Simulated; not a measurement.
InSe:

```xyz
4
Lattice="2.0000 1.1547 8.4400 -2.0000 1.1547 8.4400 0.0000 -2.3094 8.4400" Properties=species:S:1:pos:R:3 pbc="T T T"
In    0.0000    0.0000   22.4994
In    0.0000    0.0000    0.0000
Se    0.0000    0.0000    4.3525
Se    0.0000    0.0000    9.7102
```

Base run:

| Property | Result |
| --- | --- |
| Program | unnamed code |
| Functional | r2SCAN |
| Potentials or basis | all-electron LAPW, scalar-relativistic |
| Cutoff | 251 eV |
| Density cutoff | 1005 eV |
| Basis error allowed | 0.002 eV/atom |
| k mesh | 8 × 8 × 8 |
| Occupations | fermi-dirac, width 0.05 eV |
| Spin | no spin polarisation |

Its results: band gap on the k mesh 0.88 eV, direct; pressure 1.1 GPa; largest force 0.237 eV/Å.

Problem. The run is repeated on the same cell with these changes: functional from r2SCAN to LDA. What comes out?

Solution. Band gap on the k mesh 0.22 eV, direct; pressure -1.5 GPa; largest force 0.237 eV/Å.

r2SCAN gives the wider gap, since meta-GGAs in the generalised Kohn-Sham scheme recover part of the derivative discontinuity.

Caveats: spin-orbit coupling is left out, which moves the levels of the heavy elements.

A k mesh can miss the band edges.

Not every run made on this cell is shown here.

Wall times with 4 atoms in the input: LDA band structure, 82 s; r2SCAN band structure, 1.7 min. They ran on 2 threads of AMD EPYC 7R43 (Zen 3). The times give a sense of scale, and aren't a controlled comparison. The hosts were shared, so the times are rough. The program was a development build.
